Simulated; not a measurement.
SnO2: ¹⁷O nuclear quadrupole resonance

Cell: a Materials Project structure (computed, not necessarily an observed phase), ions relaxed with PBE at fixed cell.

Space group Pnnm (No. 58); a = 4.7880, b = 4.8666, c = 3.2409 Å.

```
site  Wyckoff  site symmetry       x       y       z
  Sn       2a          ..2/m  0.5000  0.5000  0.5000
   O       4g            ..m  0.3042  0.3089  0.0000
```

One atom of each set is listed.

Level of theory: DFT, PBE, plane waves and PAW, scalar-relativistic, 420 eV cutoff, Γ-centred 7×7×10 k-points, Fermi–Dirac smearing 0.01 eV.

¹⁷O: I = 5/2, Q = -25.58 mb (year-2017 value). Static lattice, zero field.

Problem. Predict the zero-field ¹⁷O lines of each site.

Solution. For I = 5/2 and η = 0 the lines are 3|C_Q|/20 and twice that; η pulls their ratio below 2.

```json
{"site": "O", "atoms": "4", "V_zz (10²¹ V/m²)": "-11.26", "C_Q (MHz)": "6.96", "η": "0.13", "line frequencies (MHz)": "1.06, 2.08"}
```

At O V_zz stands upright on the plane through its three neighbours (within 1°).

Without spin–orbit coupling (the program notes it for Sn) the gradients can shift by some per cent, and by up to a factor of two, as the program warns.

The relaxation (4 steps) took 1.7 min of wall time (1.7 min of CPU time) and 0.51 GiB at its peak, on 1 thread of Arm Neoverse N1 (aarch64; 36 cores open to the job, memory cap 3.0 GiB, no GPU), a shared host with a load of 0.8 a core.
